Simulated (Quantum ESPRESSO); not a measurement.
# LaNi2P2 under changes of volume

One of the cells (15.465 Å³/atom); the others are scaled copies at fixed shape and fractional positions:

```
La Ni P
1.0
    -2.00350    2.00350    4.81600
     2.00350   -2.00350    4.81600
     2.00350    2.00350   -4.81600
La Ni P
1 2 2
Direct
  0.00000 0.00000 0.00000
  0.25000 0.75000 0.50000
  0.75000 0.25000 0.50000
  0.62400 0.62400 0.00000
  0.37600 0.37600 0.00000
```

- Program: Quantum ESPRESSO 7.5
- Functional: PBEsol
- Potentials or basis: GBRV 1.5 PBEsol
- Cutoff: 612 eV
- Density cutoff: 4898 eV
- k mesh: 9 × 9 × 9
- Occupations: fermi-dirac, width 0.05 eV
- Spin: collinear spin, ferromagnetic start
- Starting moments: [0.0, 1.0, 1.0, 0.0, 0.0] μB

```tsv
volume (Å³/atom)	energy over the lowest point (meV/atom)	pressure (GPa)
14.537	2.70	3.0
14.847	0.00	-0.4
15.156	3.48	-3.4
15.465	?	?
15.774	26.31	-8.4
16.084	44.47	-10.5
16.393	66.44	-12.3
```

Problem. What does the run at 15.465 Å³/atom give?

Solution. Energy over the lowest point 12.46 meV/atom; pressure -6.0 GPa.

Worked out: A Birch-Murnaghan fit of order 3 (a polynomial in V^(-2/3)) to the other rows has its minimum at 14.82 Å³/atom with B0 = V·E''(V) = 155 GPa and B' = 4.8 at fixed shape and positions, which overstates the stiffness. It gives 12.46 meV/atom at 15.465 Å³/atom, against the run's 12.46, and -dE/dV = -6.0 GPa, against -6.0.

Energies are extrapolated to zero smearing.

Time and hardware: 7 timed runs behind this (PBEsol single point; inputs of 5 atoms) took 4.3 to 5.8 min of wall time each (median 5.3 min), on 2 MPI ranks of Intel Xeon 6975P-C (Granite Rapids). Launch command: `OMP_NUM_THREADS=1 mpirun -n 2 pw.x -nk 2 -in pw.in > pw.out`. The hosts were shared with other jobs, which can slow a run.
